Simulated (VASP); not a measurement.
Write the native input for VASP 6.6.1 that does the following.

```yaml
Task: single point
Functional: PBE
Potentials_or_basis: VASP PAW PBE potentials, release 64 (Sb, As)
Cutoff: 520 eV
k_mesh: 8 × 8 × 8
Occupations: fermi-dirac, width 0.05 eV
Spin: no spin polarisation
Dipole_correction: no
Further_INCAR_settings: ALGO = Fast; EDIFF = 1e-06; NBANDS = 12
```

The structure of SbAs lies in POSCAR:

```
SbAs
1.0
    2.0127500000      1.1620617543      3.6123333333
   -2.0127500000      1.1620617543      3.6123333333
    0.0000000000     -2.3241235086      3.6123333333
Sb As
1 1
Direct
    0.5000000000      0.5000000000      0.5000000000
    0.0000000000      0.0000000000      0.0000000000
```

Measurements of this composition are mostly on another form, of space group No. 160.

These files were run (other wordings do the same):

INCAR

```
SYSTEM = SbAs
PREC = Accurate
ENCUT = 520
EDIFF = 1E-6
ISMEAR = -1
SIGMA = 0.05
LREAL = .FALSE.
LASPH = .TRUE.
NELM = 80
ALGO = Fast
ISIF = 2
LWAVE = .FALSE.
LCHARG = .FALSE.
GGA = PE
NBANDS = 12
```

KPOINTS

```
Automatic mesh
0
G
  8 8 8
  0 0 0
```

Potentials or basis: VASP PAW PBE potentials, release 64 (Sb, As).

Launch:

```sh
$ cat potpaw_PBE.64/Sb/POTCAR potpaw_PBE.64/As/POTCAR > POTCAR
$ mpirun -np 1 vasp_std > vasp.out
```

Results of the run:

| Property | Result |
| --- | --- |
| Pressure | -1.3 GPa |
| Band gap on the k mesh | none (metal or under the smearing width) |

Run time: 12 s on 1 thread of Intel(R) Xeon(R) 6975P-C (Granite Rapids), on a shared host, peak memory 0.19 GiB.
